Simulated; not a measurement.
This is a single-point calculation with the program on SiO2 (P3_121) from a database of computed structures; the level of theory is PBE. The cell was relaxed with r2SCAN and then strained (epitaxial +2.0 % in the xy plane, free normal strain -0.41 %), with the atoms relaxed again with r2SCAN; k points keep the names of the unstrained zone.

Input file:
```yaml
crystal:
  lattice:
    - [5.0179359084, 0.0, 0.0]
    - [-2.5089679542, 4.3456599712, 0.0]
    - [0.0, 0.0, 5.3928713756]
  atoms:
    - { symbol: Si, position: [0.5247163533, 0.5247163533, 0.0] }
    - { symbol: Si, position: [0.0, 0.4752836467, 0.6666666667] }
    - { symbol: Si, position: [0.4752836467, 0.0, 0.3333333333] }
    - { symbol: O, position: [0.2574389296, 0.4161438879, 0.7929151842] }
    - { symbol: O, position: [0.5838561121, 0.8412950417, 0.1262485175] }
    - { symbol: O, position: [0.1587049583, 0.7425610704, 0.4595818509] }
    - { symbol: O, position: [0.4161438879, 0.2574389296, 0.2070848158] }
    - { symbol: O, position: [0.7425610704, 0.1587049583, 0.5404181491] }
    - { symbol: O, position: [0.8412950417, 0.5838561121, 0.8737514825] }
kpoints:
  mp_grid: { grid: [6, 6, 6] }
  band_path:
    path:
      - [0.0, 0.0, 0.0]
      - [0.5, 0.0, 0.0]
      - [0.3333333333, 0.3333333333, 0.0]
      - [0.0, 0.0, 0.5]
      - [0.5, 0.0, 0.5]
      - [0.3333333333, 0.3333333333, 0.5]
      - [0.0, 0.0, 0.05]
    npoints: 1
hamiltonian:
  xc: pbe
scf:
  occupations: { method: fermi_dirac, width: 0.02 }
  n_extra_bands: 6
output:
  forces: true
  stress: true
  eigenvalues: true
```

Run as `dft run input.yaml --threads 2 --pin off --max-ram 20275MiB --backend cpu --events-out ev --progress --plain --runs-dir out`. It took 5.1 s on 2 threads of AMD EPYC 7R13 Processor (Zen 3) (shared host), load about 2.3 per core; peak host memory 0.41 GiB.

Task: What will the output look like, and what does it show?

Result: Abridged output:
```
scf.n_extra_bands = 6 over 24 filled bands (N_el = 48.0): the run solves 30 bands
Functional definition: PBE
  parameter kappa = 0.804
  parameter beta = 0.06672455060314922
  exchange = pbe_x(kappa = kappa, mu = beta*pi^2/3)
  correlation = pbe_c(beta = beta)
Crystal: 9 atoms, lattice volume = 117.598 Å³
Basis set: ecut = 420 eV, 2293 PW (Γ)
Symmetry: 6 space group operations
Space group: P3121 (ITA 152)
k-points: 34 of 216 (time reversal used)
preconditioner: auto → Resta (q_TF=auto, 2.350 Å⁻¹)  ε∞=3.1  [insulator: Δε(μ)=5.824 eV  σ=0.020 eV  ℏωp=23.7 eV]
NSCF: frozen V_eff on 7 k-points
Free energy (F): -5322.179642 eV
Fermi energy:    5.138463 eV
--- Per-component energies (eV) ---
  E_band       = -221.984709
  E_kinetic    = 1208.506529
  E_local      = -3041.364625
  E_nonlocal   = 360.719977
  E_hartree    = 1095.837343
  E_xc         = -612.886072
  E_vxc        = -711.402754
  E_paw        = -2494.059716
  E_vpaw       = -230.138038
  E_ewald      = -1838.948795
--- Forces (eV/Å), atoms counted from 1 ---
  atom   1  Si    -0.00612    -0.01059      0.00000
  atom   2  Si    -0.00612      0.01059      0.00000
  atom   3  Si      0.01223      0.00000      0.00000
  atom   4  O       0.08366    -0.21326    -0.10839
  atom   5  O       0.14286      0.17908    -0.10839
  atom   6  O     -0.22651      0.03418    -0.10839
  atom   7  O     -0.22651    -0.03418      0.10839
  atom   8  O       0.14286    -0.17908      0.10839
  atom   9  O       0.08366      0.21326      0.10839
--- Stress (GPa, compression-positive) ---
        3.633307       0.000000       0.000000
        0.000000       3.633307       0.000000
        0.000000       0.000000       5.162963
  P = ⅓ Tr σ = 4.1432 GPa (41.432 kbar)
```
Iteration counts and the last digits belong to this one run.

Levels at the listed points, from bands.tsv (eV from the Fermi energy, bands near the gap, counted from 0):
```tsv
# k_distance	band_19	band_20	band_21	band_22	band_23	band_24	band_25	band_26	band_27
# fermi_ev = 5.138463
# [0, 0, 0] at k_distance = 0.000000
# [0.5, 0, 0] at k_distance = 0.722926
# [0.3333333333, 0.3333333333, 0] at k_distance = 1.140308
# [0, 0, 0.5] at k_distance = 2.158242
# [0.5, 0, 0.5] at k_distance = 2.881169
# [0.3333333333, 0.3333333333, 0.5] at k_distance = 3.298550
# [0, 0, 0.05] at k_distance = 4.284305
# levels_relative_to = fermi_ev
0.000	-3.895	-3.895	-3.534	-3.292	-3.292	2.892	6.261	6.261	6.545
0.723	-4.036	-4.018	-3.757	-3.197	-2.962	5.068	5.829	6.664	6.695
1.140	-4.243	-4.243	-3.366	-3.366	-2.938	5.793	5.793	6.279	6.986
2.158	-4.507	-4.151	-3.101	-3.101	-3.046	4.816	4.816	6.011	6.828
2.881	-4.089	-3.821	-3.726	-3.552	-3.172	5.713	6.293	6.636	6.713
3.299	-3.863	-3.863	-3.713	-3.550	-3.550	5.793	6.723	6.723	7.072
4.284	-3.979	-3.843	-3.528	-3.332	-3.231	2.918	6.222	6.289	6.486
```
In order the rows are Γ, M, K, A, L, H, Γ–A (0.10).

With PBE the valence top lies at K and the conduction bottom at Γ, 5.83 eV higher; the smallest vertical gap, at Γ–A (0.10 of the way from Γ), is 6.15 eV. Edges are sought over the mesh and the listed points. The mean pressure at these positions is +4.14 GPa, compression counted positive. The largest force is 0.25 eV/Å.

(Simulation; spin polarisation is off.)
